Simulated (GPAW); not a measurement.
# InGaTe2 (I4/mcm) in GPAW: single point with TB-mBJ

Aim: the single point of InGaTe2 with TB-mBJ.

Everything below comes from runs of GPAW 26.7.0. Logs are shortened: lines on timing, memory, paths and dates and some standing lists are left out, and cuts for length are marked. The log counts tension as positive stress, the text compression.

## Step 1: The structure

It takes space group I4/mcm (No. 140, tetragonal). The conventional cell has a = 8.570 Å, b = 8.570 Å, c = 6.820 Å, α = 90.00°, β = 90.00°, γ = 90.00°. Te (site symmetry m2m) has 2 Ga at 2.69 Å as nearest neighbours. In (site symmetry 422) has 2 In at 3.41 Å and 8 Te at 3.61 Å as nearest neighbours. Ga (site symmetry -42m) is surrounded by 4 Te at 2.69 Å.

The cell comes from a database or a generator and needn't be the stable form of this composition.

## Step 2: Single point, TB-mBJ

run.py reads:

```python
from ase import Atoms
from ase.dft.bandgap import bandgap
from ase.io import write
from gpaw import GPAW, PW

atoms = Atoms(['Te', 'Te', 'Te', 'Te', 'In', 'In', 'Ga', 'Ga'],
              cell=[[-4.285169, 4.285169, 3.409848],
                    [4.285169, -4.285169, 3.409848],
                    [4.285169, 4.285169, -3.409848]],
              scaled_positions=[[0.328673, 0.828673, 0.157346],
                                [0.828673, 0.671327, 0.5],
                                [0.171327, 0.328673, 0.5],
                                [0.671327, 0.171327, 0.842654],
                                [0.75, 0.75, 0.0],
                                [0.25, 0.25, 0.0],
                                [0.25, 0.75, 0.5],
                                [0.75, 0.25, 0.5]],
              pbc=True)

calc = GPAW(mode=PW(600),
            xc='TB09',
            kpts={'size': (4, 4, 4), 'gamma': True},
            occupations={'name': 'fermi-dirac', 'width': 0.05},
            nbands=47,
            convergence={'density': 1e-05, 'energy': 1e-05},
            eigensolver='cg',
            maxiter=150,
            txt='gpaw.txt')
atoms.calc = calc
energy = atoms.get_potential_energy()
calc.write('gs.gpw')
write('result.traj', atoms)
print('Fermi level:', round(calc.get_fermi_level(), 4), 'eV')
print(f'Gap: {bandgap(calc)[0]:.4f} eV, direct: {bandgap(calc, direct=True)[0]:.4f} eV')
```

Potentials or basis: GPAW PAW data sets for LDA (gpaw-data 1.2.1), pw.

On the command line:

```console
$ OMP_NUM_THREADS=1 python run.py
```

gpaw.txt:

```text
___ ___ ___ _ _ _
 |   |   |_  | | | |
 | | | | | . | | | |
 |__ |  _|___|_____|  26.7.0
 |___|_|

Input parameters:
  convergence: {density: 1e-05,
                energy: 1e-05}
  eigensolver: cg
  kpts: {gamma: True,
         size: (4, 4, 4)}
  maxiter: 150
  mode: {ecut: 600.0,
         name: pw}
  nbands: 47
  occupations: {name: fermi-dirac,
                width: 0.05}
  xc: TB09

System changes: positions, numbers, cell, pbc, initial_charges, initial_magmoms

Initialize ...

species:
  Te:
    name:    Tellurium
    Z:       52.0
    valence: 6
    core:    46
    charge:  0.0  # [|e|]
    compensation charges:
      type: gauss
      rc: 0.36  # [Å]
      lmax: 2
    cutoffs:
      filter: 2.09  # [Å]
      core: 3.17  # [Å]
    projectors
    | kind |    occ | energy [eV] | rcut [Å] |
    |------|--------|-------------|----------|
    |   5s |  2.000 |     -15.337 |    1.180 |
    |   5p |  4.000 |      -6.113 |    1.196 |
    |    s |        |      11.875 |    1.180 |
    |    p |        |      21.098 |    1.196 |
    |    d |        |       0.000 |    1.238 |

    Using partial waves for Te as LCAO basis

  In:
    name:    Indium
    Z:       49.0
    valence: 13
    core:    36
    charge:  0.0  # [|e|]
    compensation charges:
      type: gauss
      rc: 0.36  # [Å]
      lmax: 2
    cutoffs:
      filter: 2.09  # [Å]
      core: 2.48  # [Å]
    projectors
    | kind |    occ | energy [eV] | rcut [Å] |
    |------|--------|-------------|----------|
    |   5s |  2.000 |      -8.474 |    1.185 |
    |   5p |  1.000 |      -2.700 |    1.244 |
    |   4d | 10.000 |     -18.723 |    1.148 |
    |    s |        |      18.738 |    1.185 |
    |    p |        |      24.512 |    1.244 |
    |    d |        |       8.489 |    1.148 |

    Using partial waves for In as LCAO basis

  Ga:
    name:    Gallium
    Z:       31.0
    valence: 3
    core:    28
    charge:  0.0  # [|e|]
    compensation charges:
      type: gauss
      rc: 0.37  # [Å]
      lmax: 2
    cutoffs:
      filter: 2.06  # [Å]
      core: 4.17  # [Å]
    projectors
    | kind |    occ | energy [eV] | rcut [Å] |
    |------|--------|-------------|----------|
    |   4s |  2.000 |      -9.167 |    1.164 |
    |   4p |  1.000 |      -2.734 |    1.164 |
    |    s |        |      18.045 |    1.164 |
    |    p |        |      24.478 |    1.164 |
    |    d |        |       0.000 |    1.164 |

    Using partial waves for Ga as LCAO basis

Reference energy: -1163834.677622  # eV

Spin-paired calculation

Convergence criteria:
 Maximum [total energy] change in last 3 cyles: 1e-05 eV / valence electron
 Maximum integral of absolute [dens]ity change: 1e-05 electrons / valence electron
 Maximum integral of absolute [eigenst]ate change: 4e-08 eV^2 / valence electron
 Maximum number of scf [iter]ations: 150
 (Square brackets indicate name in SCF output, whereas a 'c' in
 the SCF output indicates the quantity has converged.)

Symmetries present (total): 8

  ( 1  1  1)  ( 1  0  0)  ( 0  1  0)  ( 0  0  1)  ( 0  0 -1)  ( 0 -1  0)
  ( 0  0 -1)  ( 0  1  0)  ( 1  0  0)  (-1 -1 -1)  ( 1  1  1)  (-1  0  0)
  (-1  0  0)  ( 0  0  1)  (-1 -1 -1)  ( 0  1  0)  ( 0 -1  0)  ( 1  1  1)

  (-1  0  0)  (-1 -1 -1)
  ( 0 -1  0)  ( 0  0  1)
  ( 0  0 -1)  ( 1  0  0)

64 k-points: 4 x 4 x 4 Monkhorst-Pack grid + [1/8,1/8,1/8]
14 k-points in the irreducible part of the Brillouin zone
       k-points in crystal coordinates                weights
   0:     0.00000000    0.00000000    0.00000000          1/64
   1:     0.25000000   -0.25000000    0.00000000          4/64
   2:     0.25000000   -0.25000000    0.25000000          4/64
   3:     0.25000000    0.00000000    0.00000000          8/64
   4:     0.25000000    0.25000000   -0.25000000          2/64
   5:     0.25000000    0.25000000    0.25000000          2/64
   6:     0.50000000    0.00000000    0.25000000          8/64
   7:     0.50000000    0.00000000    0.50000000          4/64
   8:     0.50000000    0.25000000    0.00000000          8/64
   9:     0.50000000    0.25000000    0.25000000          8/64
          ...
  13:     0.50000000    0.50000000    0.50000000          1/64

Wave functions: Plane wave expansion
  Cutoff energy: 600.000 eV
  Number of coefficients (min, max): 8317, 8402
  Pulay-stress correction: 0.000000 eV/Ang^3 (de/decut=0.000000)
  Using FFTW library
  ScaLapack parameters: grid=1x1, blocksize=None
  Wavefunction extrapolation:
    Improved wavefunction reuse through dual PAW basis

Occupation numbers: Fermi-Dirac:
  width: 0.0500  # eV

Eigensolver
   CG(niter=4, rtol=3.0e-01)

Densities:
  Coarse grid: 40*40*40 grid
  Fine grid: 80*80*80 grid
  Total Charge: 0.000000

Density mixing:
  Method: separate
  Backend: msr1
  Linear mixing parameter: 0.05
  old densities: 10
  Width of damping distribution: 1.1
  Damping of long wavelength oscillations: 20

Hamiltonian:
  XC and Coulomb potentials evaluated on a 80*80*80 grid
  Using the TB09 Exchange-Correlation functional
  External potential:
    NoExternalPotential

XC parameters: TB09 with 2 nearest neighbor stencil

Number of atoms: 8
Number of atomic orbitals: 42
Number of bands in calculation: 47
Number of valence electrons: 56
Bands to converge: occupied

... initialized

Initializing position-dependent things.

Density initialized from atomic densities
Creating initial wave functions:
  42 bands from LCAO basis set
  5 bands from random numbers

        In
             Te
           Ga
              Tee
        In        Ga

                Te

Atomic positions and initial magnetic moments

Positions:
   0 Te     2.816839   -1.468330    3.409848    ( 0.0000,  0.0000,  0.0000)
   1 Te     1.468330    2.816839    3.409848    ( 0.0000,  0.0000,  0.0000)
   2 Te     2.816839    1.468330    0.000000    ( 0.0000,  0.0000,  0.0000)
   3 Te     1.468330    5.753499    0.000000    ( 0.0000,  0.0000,  0.0000)
   4 In     0.000000    0.000000    5.114772    ( 0.0000,  0.0000,  0.0000)
   5 In     0.000000    0.000000    1.704924    ( 0.0000,  0.0000,  0.0000)
   6 Ga     4.285169    0.000000    1.704924    ( 0.0000,  0.0000,  0.0000)
   7 Ga     0.000000    4.285169    1.704924    ( 0.0000,  0.0000,  0.0000)

Unit cell:
           periodic     x           y           z      points  spacing
  1. axis:    yes   -4.285169    4.285169    3.409848    40     0.1334
  2. axis:    yes    4.285169   -4.285169    3.409848    40     0.1334
  3. axis:    yes    4.285169    4.285169   -3.409848    40     0.1515

  Lengths:   6.953590   6.953590   6.953590
  Angles:  103.913988 103.913988 121.269887

Effective grid spacing dv^(1/3) = 0.1576

iter:   1 30810.294804
iter:   2 30817.729481   +1.67  -0.77
iter:   3 30820.159900   +0.80  -0.82
iter:   4 30819.337765   +0.07  -1.19
iter:   5 30823.397682   -0.46  -1.12
iter:   6 30827.194689   -1.24  -1.26
iter:   7 30832.322451   -1.35  -1.37
iter:   8 30835.011347   -1.71  -1.58
iter:   9 30833.567503   -1.63  -1.82
iter:  10 30832.244229   -2.30  -2.09
iter:  11 30832.059988   -2.58  -2.38
iter:  12 30832.349973   -2.81  -2.50
iter:  13 30832.490438   -4.15  -2.66
iter:  14 30832.303951   -4.12  -2.79
iter:  15 30832.227357   -4.17  -2.86
iter:  16 30832.099896   -3.95  -3.06
iter:  17 30832.063841   -5.01  -3.29
iter:  18 30832.065352   -5.16  -3.64
iter:  19 30832.074361   -5.31  -3.90
iter:  20 30832.063416   -5.70  -4.07
iter:  21 30832.067426   -6.23  -4.20
iter:  22 30832.065393   -6.69  -4.55
iter:  23 30832.066398   -7.09  -4.78
iter:  24 30832.066458   -7.73c -5.49c
iter:  25 30832.066588c  -8.57c -5.42c

Converged after 25 iterations.

Dipole moment: (0.000000, 0.000000, -0.000000) |e|*Ang

Energy contributions relative to reference atoms: (reference = -1163834.677622)

Kinetic:        +55.943815
Potential:      -47.512622
External:        +0.000000
XC:            +30826.443376
Entropy (-ST):   -0.001370
Local:           -2.807296
SIC:             +0.000000
--------------------------
Free energy:   +30832.065903
Extrapolated:  +30832.066588

Showing only first 2 kpts
 Kpt  Band  Eigenvalues  Occupancy
  0    26      3.61343    2.00000
  0    27      4.03232    2.00000
  0    28      7.23804    0.00000
  0    29      7.54884    0.00000

  1    26      3.97671    2.00000
  1    27      4.01073    2.00000
  1    28      6.55303    0.00000
  1    29      6.70744    0.00000

Fermi level: 5.19602

Gap: 0.186 eV
Transition (v -> c):
  (s=0, k=13, n=27, [0.50, 0.50, 0.50]) -> (s=0, k=13, n=28, [0.50, 0.50, 0.50])
No difference between direct/indirect transitions
Writing to gs.gpw (mode='')
```

stdout:

```text
Fermi level: 5.196 eV
Gap: 0.1855 eV, direct: 0.1855 eV
```

It took 6.1 min on 1 thread of Arm Neoverse V2, shared host; peak memory 0.58 GiB.

What came out:

```yaml
Band_gap_on_the_k_mesh: 0.19 eV, direct
```

Caveat: a model potential gives levels but no total energy; spin-orbit coupling is left out, which moves the levels of the heavy elements. A k mesh can miss the band edges.
